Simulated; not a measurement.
## Property card for CuRhO$_{2}$

Level of theory: DFT PBE, scalar-relativistic, plane waves, PAW.

Plane waves to 420 eV, a k mesh through Γ of 12×12×12 on the computed 4-atom cell and Gaussian smearing (0.02 eV); no spin polarisation.

The structure is relaxed at this level of theory with its symmetry kept. Whether it is the stable form of this composition wasn't checked.

```yaml
crystal:
  lattice:
    - [1.56112, 0.90132, 5.70579]
    - [-1.56112, 0.90132, 5.70579]
    - [0.00000, -1.80263, 5.70579]
  atoms:
    - { symbol: Cu, position: [0.00000, 0.00000, 0.00000] }
    - { symbol: Rh, position: [0.50000, 0.50000, 0.50000] }
    - { symbol: O, position: [0.10787, 0.10787, 0.10787] }
    - { symbol: O, position: [0.89213, 0.89213, 0.89213] }
```

* Space group: R-3m (No. 166)
* Volume per atom: 12.04 Å³
* Formation energy from the elements' standard states (uncorrected): -0.617 eV/atom
* Kohn–Sham band gap: 0.68 eV
* Löwdin character of the top 1 eV of the valence band: Rh 4d 62 %, O 2p 16 %, Cu 3d 16 %
* Löwdin character of the lowest 1 eV of the conduction band: Rh 4d 51 %, O 2p 19 %, O 2s 10 %, Cu 4s 8 %, unprojected 6 %
* Bader charges (e): Cu (1 in the cell) 0.58, Rh (1 in the cell) 1.27, O (2 in the cell) -0.92

A ferromagnetic start lost its moments in a first run, so spin was left out; other magnetic orders weren't tried.

Cost: 1 run of about 1.2 core-minutes, on Intel Xeon Platinum 8559C (Emerald Rapids) (shared hosts).